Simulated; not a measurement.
**LaNiC2 under changes of volume**

One of the cells (13.876 Å³/atom); the others are scaled copies at fixed shape and fractional positions:

```
La Ni C
1.0
     3.99680    0.00000    0.00000
     0.00000    2.26940    3.05973
     0.00000   -2.26940    3.05973
La Ni C
1 1 2
Direct
  0.00000 0.00054 0.00054
  0.50000 0.61158 0.61158
  0.50000 0.15180 0.45108
  0.50000 0.45108 0.15180
```

The cell is a database's computed one.

| Quantity | Value |
| --- | --- |
| Program | unnamed code |
| Functional | PBE |
| Potentials or basis | PseudoDojo standard (PBE files) |
| Cutoff | 1497 eV |
| Density cutoff | 5987 eV |
| k mesh | 7 × 7 × 7 |
| Occupations | fermi-dirac, width 0.05 eV |
| Spin | collinear spin, ferromagnetic start |
| Starting moments | [0.0, 1.0, 0.0, 0.0] μB |

| volume (Å³/atom) | energy over the lowest point (meV/atom) | pressure (GPa) | largest force (eV/Å) |
| --- | --- | --- | --- |
| 13.044 | 35.70 | 12.8 | 1.159 |
| 13.321 | 17.18 | 8.7 | 0.790 |
| 13.599 | 5.51 | 4.9 | 0.443 |
| 13.876 | 0.00 | 1.5 | 0.118 |
| 14.154 | 0.05 | -1.5 | 0.194 |
| 14.431 | ? | ? | ? |
| 14.709 | 14.70 | -6.7 | 0.756 |

What does the run at 14.431 Å³/atom give?

Energy over the lowest point 5.11 meV/atom; pressure -4.3 GPa; largest force 0.483 eV/Å.

Worked out: A Birch-Murnaghan fit of order 3 (a polynomial in V^(-2/3)) to the other rows has its minimum at 14.01 Å³/atom with B0 = V·E''(V) = 154 GPa and B' = 4.3 at fixed shape and positions, which overstates the stiffness. It gives 5.11 meV/atom at 14.431 Å³/atom, against the run's 5.11, and -dE/dV = -4.3 GPa, against -4.3.

Energies are extrapolated to zero smearing.

Caveats: the starting moments weren't kept; forces of over 1 eV/Å show positions far from the minimum, so gaps and moduli don't describe the material at rest (some runs).

Run times: 7 timed runs behind this (PBE single point; inputs of 4 atoms) took 1.7 to 2.3 min of wall time each (median 1.8 min), on 2 threads of Arm Neoverse V1. Launch command: `dft run input.yaml --threads 2 --pin off --max-ram 5120MiB --backend cpu --events-out ev --progress --plain --runs-dir out`. The hosts were shared, so the times are rough. The program was a development build.
